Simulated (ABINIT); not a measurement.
Here is an ABINIT 10.8.3 (patched build) calculation.

File run.abi:

```
pp_dirpath "./"
pseudos "Te.GGA_PBE-JTH.xml, Pd.GGA_PBE-JTH.xml"

acell 4.1521 4.1521 5.6719 Angstrom
rprim
     1.0000000000     0.0000000000     0.0000000000
    -0.5000000000     0.8660254038     0.0000000000
     0.0000000000     0.0000000000     1.0000000000
ntypat 2
znucl 52 46
natom 4
typat 1 1 2 2
xred
     0.6666666667     0.3333333333     0.7500000000
     0.3333333333     0.6666666667     0.2500000000
     0.0000000000     0.0000000000     0.5000000000
     0.0000000000     0.0000000000     0.0000000000

ecut 23.0
pawecutdg 45.0

kptopt 1
ngkpt 6 6 4
nshiftk 1
shiftk 0.0 0.0 0.0

ixc -116133

nband 29
occopt 3
tsmear 0.00183747

nstep 100
tolvrs 1.0e-9

iomode 3
prtwf 0
prtden 0
prteig 0
prtebands 0
```

Potentials or basis: JTH PAW PBE v2.0.

Launch:

```console
$ abinit run.abi > log 2>&1
```

Q: What does it give for the pressure?

A: 0.2 GPa.

Q: Predict the band gap on the k mesh.

A: None (metal or under the smearing width).

Stress tensor (GPa, compression positive):
```
 0.62  0.00  0.00
 0.00  0.62  0.00
 0.00  0.00 -0.61
```

Caveat: the PAW data sets were made with another functional, which shifts forces and pressure a little. Spin-orbit coupling is left out, which matters for the levels of Te.

Cost: the PBEsol single point behind this (4 atoms in its input) took 2.4 min on one thread of Arm Neoverse V1. The host was shared, so the time is rough.
